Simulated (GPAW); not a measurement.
Write an ASE script for GPAW 26.7.0 that does the following.

```
Task                : single point
Functional          : PBEsol
Potentials or basis : PAW data sets generated in the run's folder for this functional
Cutoff              : 600 eV
Basis               : pw
k mesh              : 8 × 8 × 2
Occupations         : fermi-dirac, width 0.05 eV
Spin                : collinear spin, ferromagnetic start
Starting moments    : [0.0, 0.0, 4.0, 4.0, 4.0, 4.0, 0.0, 0.0] μB
Maxiter             : 120
Convergence         : default
```

Cr2GeC:

```xyz
8
Lattice="2.9820 0.0000 0.0000 -1.4910 2.5825 0.0000 0.0000 0.0000 12.2174" Properties=species:S:1:pos:R:3 pbc="T T T"
Ge    0.0000    1.7217    9.1631
Ge    1.4910    0.8608    3.0544
Cr    1.4910    0.8608   11.1328
Cr    0.0000    1.7217    1.0846
Cr    0.0000    1.7217    5.0241
Cr    1.4910    0.8608    7.1933
C     0.0000    0.0000    0.0000
C     0.0000    0.0000    6.1087
```

The cell comes from a database or a generator and needn't be the stable form of this composition.

These files were run (other wordings do the same):

run.py

```python
from ase import Atoms
from ase.dft.bandgap import bandgap
from ase.io import write
from ase.units import GPa
from gpaw import GPAW, PW, setup_paths

setup_paths.insert(0, '.')

atoms = Atoms(['Ge', 'Ge', 'Cr', 'Cr', 'Cr', 'Cr', 'C', 'C'],
              cell=[[2.9820174295, 0.0, 0.0],
                    [-1.4910087147, 2.5825028484, 0.0],
                    [0.0, 0.0, 12.21742986]],
              scaled_positions=[[0.3333333333, 0.6666666667, 0.75],
                                [0.6666666667, 0.3333333333, 0.25],
                                [0.6666666667, 0.3333333333, 0.91122481],
                                [0.3333333333, 0.6666666667, 0.08877519],
                                [0.3333333333, 0.6666666667, 0.41122481],
                                [0.6666666667, 0.3333333333, 0.58877519],
                                [0.0, 0.0, 0.0],
                                [0.0, 0.0, 0.5]],
              pbc=True)
atoms.set_initial_magnetic_moments([0.0, 0.0, 4.0, 4.0, 4.0, 4.0, 0.0, 0.0])

calc = GPAW(mode=PW(600),
            xc='PBEsol',
            kpts={'size': (8, 8, 2), 'gamma': True},
            occupations={'name': 'fermi-dirac', 'width': 0.05},
            nbands=43,
            maxiter=120,
            txt='gpaw.txt')
atoms.calc = calc
energy = atoms.get_potential_energy()
forces = atoms.get_forces()
stress = atoms.get_stress()
calc.write('gs.gpw')
write('result.traj', atoms)
print(f'Energy: {energy:.6f} eV')
print('Forces (eV/A):')
print(forces.round(4))
print('Stress (GPa):', (stress / GPa).round(3))
print('Moments:', calc.get_magnetic_moments().round(3))
print('Fermi level:', round(calc.get_fermi_level(), 4), 'eV')
print(f'Gap: {bandgap(calc)[0]:.4f} eV, direct: {bandgap(calc, direct=True)[0]:.4f} eV')
```

Potentials or basis: PAW data sets generated in the run's folder for this functional, pw.

The run is started by

```sh
$ gpaw-setup -f PBEsol C Cr Ge
$ OMP_NUM_THREADS=1 python run.py
```

Results of the run:

The pressure is -14.4 GPa. The largest force is 0.980 eV/Å. The band gap on the k mesh is none (metal or under the smearing width), the net moment is 4.36 μB per cell and the site moments are Ge -0.02; Cr +1.09; C -0.05 μB.

Caveat: the cutoff is short for stress and forces, so pressures can be off by a GPa or more; the moment fell far below its start of 4 μB, so a state of higher moment may lie lower in energy.

Wall time 9.1 min on 1 thread of Arm Neoverse V1, on a shared host, peak memory 0.29 GiB.
